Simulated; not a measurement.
Ba4LiBi3O12: field gradients at two levels of theory

Cell: a computed structure from the Materials Project (it need not be an observed phase), taken as it stands.

Space group Im-3m (No. 229); a = 8.6376 Å.

```csv
site,Wyckoff,site symmetry,x,y,z
Ba,8c,.-3m,0.2500,0.2500,0.2500
Li,2a,m-3m,0.0000,0.0000,0.0000
Bi,6b,4/mm.m,0.5000,0.0000,0.0000
O9,12e,4m.m,0.2611,0.0000,0.0000
O15,12d,-4m.2,0.2500,0.0000,0.5000
```

One atom of each set is listed; the run and its k-mesh use a cell of 20 atoms with edges of 7.48, 7.48, 7.48 Å.

First run. All values are calculated (DFT, PBE, plane waves and PAW, scalar-relativistic, 420 eV cutoff, Γ-centred 4×4×4 k-points, Fermi–Dirac smearing 0.02 eV), not measured.

```json
{"site": "Ba", "V_zz (10²¹ V/m²)": "-2.73", "η": "0.00"}
{"site": "Bi", "V_zz (10²¹ V/m²)": "-36.6", "η": "0.00"}
{"site": "O9", "V_zz (10²¹ V/m²)": "14.80", "η": "0.00"}
{"site": "O15", "V_zz (10²¹ V/m²)": "12.24", "η": "0.00"}
```

Second run. The same atoms and settings, except that the functional is r2SCAN and the cutoff is 500 eV.

Question: Given the first result, estimate the second.

Answer: 

```csv
site,V_zz,η,change of V_zz
Ba,-2.92,0.00,-0.19
Bi,-40.0,0.00,-3.31
O9,15.52,0.00,+0.72
O15,12.45,0.00,+0.21
```

The largest change of V_zz is on Bi, from -36.6 to -40.0. In per cent, |V_zz| changes by +7 on Ba, +9 on Bi, +2 to +5 on O (all sites that start above 0.5). Sites without a gradient aren't listed.

Spin–orbit coupling is left out, which by the program's warning shifts gradients at and beside heavy atoms such as Bi by some per cent, and by up to a factor of two.
For the first run: The largest force is 0.3 eV/Å, so the atoms aren't at the calculated equilibrium and relaxing them would move these values. With a gap of 0.2 eV on this mesh, the gradients can still move by some per cent as the k-mesh gets denser.
For the second run: At this cell the r2SCAN pressure is -5 GPa, so with r2SCAN the cell would shrink if it were relaxed. The entry's cell may itself be off. The largest force is 0.7 eV/Å, so the atoms aren't at the calculated equilibrium and relaxing them would move these values.

Of two timed runs behind this (inputs of 20 atoms), the shorter took 28 s of wall time and the longer 53 s, on one thread of Arm Neoverse V2. Launch command: `dft run input.yaml --threads 1 --pin off --max-ram 2560MiB --backend cpu --events-out ev --progress --plain --runs-dir out`. The hosts were shared, and the program was a development build.
